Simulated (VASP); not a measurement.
Crystal: TaSe2.

```
Ta Se
1.0
     3.50985    0.00000    0.00000
    -1.75492    3.03962    0.00000
     0.00000    0.00000    6.59960
Ta Se
1 2
Direct
  0.00000 0.00000 0.00000
  0.33333 0.66667 0.24661
  0.66667 0.33333 0.75339
```

The cell is a database's computed one.

| Property | Result |
| --- | --- |
| Program | VASP 6.6.1 |
| Task | relaxation of cell and atoms |
| Functional | vdW-DF-cx |
| Potentials or basis | VASP PAW PBE potentials, release 64 (Ta_pv, Se) |
| Cutoff | 600 eV |
| k mesh | 9 × 9 × 4 |
| Occupations | fermi-dirac, width 0.05 eV |
| Spin | no spin polarisation |

At the start: pressure -1.4 GPa; volume 23.47 Å³/atom.

Problem. Where does the relaxation end?

Solution. Over 24 steps the energy falls by 22.4 meV/atom and the volume is 21.28 Å³/atom (-9.3 %); space group P-3m1 (No. 164, to 0.05 Å).

The path:
```csv
step,energy change (eV),largest force (eV/Å),pressure (GPa),volume (Å³)
1,0.0000,0.2832,-1.40,70.41
2,-0.0232,0.4307,0.60,68.34
3,-0.0245,0.4852,1.38,67.61
4,-0.0351,0.1622,0.15,67.47
5,-0.0353,0.1245,0.02,67.45
6,-0.0379,0.1091,-0.21,67.46
7,-0.0436,0.0617,-0.85,67.47
8,-0.0458,0.0366,-2.00,67.47
9,-0.0464,0.0005,-1.59,67.47
10,-0.0477,0.0197,-1.48,67.33
11,-0.0512,0.0834,-1.10,66.92
12,-0.0549,0.2110,-0.29,66.08
13,-0.0551,0.2548,-0.03,65.79
14,-0.0571,0.2354,-0.01,65.58
15,-0.0622,0.1755,0.02,64.95
16,-0.0665,0.0486,0.18,63.71
17,-0.0669,0.0069,-0.19,63.93
18,-0.0669,0.0136,-0.25,63.95
19,-0.0672,0.0097,-0.12,63.90
20,-0.0672,0.0064,-0.03,63.86
21,-0.0672,0.0061,-0.03,63.86
22,-0.0672,0.0038,0.04,63.83
23,-0.0672,0.0005,0.04,63.84
24,-0.0672,0.0024,0.01,63.85
```

Final structure:
```
Ta Se
1.0
     3.43668    0.00000    0.00000
    -1.71834    2.97625    0.00000
     0.00000    0.00000    6.24223
Ta Se
1 2
Direct
  0.00000 0.00000 0.00000
  0.33333 0.66667 0.26838
  0.66667 0.33333 0.73162
```

Caveat: the PAW data sets were made with another functional, which shifts forces and pressure a little.

Run time: the vdW-DF-cx cell relaxation behind this (3 atoms in its input) took 16 min of wall time on one MPI rank of Intel Xeon 6975P-C (Granite Rapids). Command: `mpirun -np 1 vasp_std > vasp.out`. The host was shared, so the time is rough.
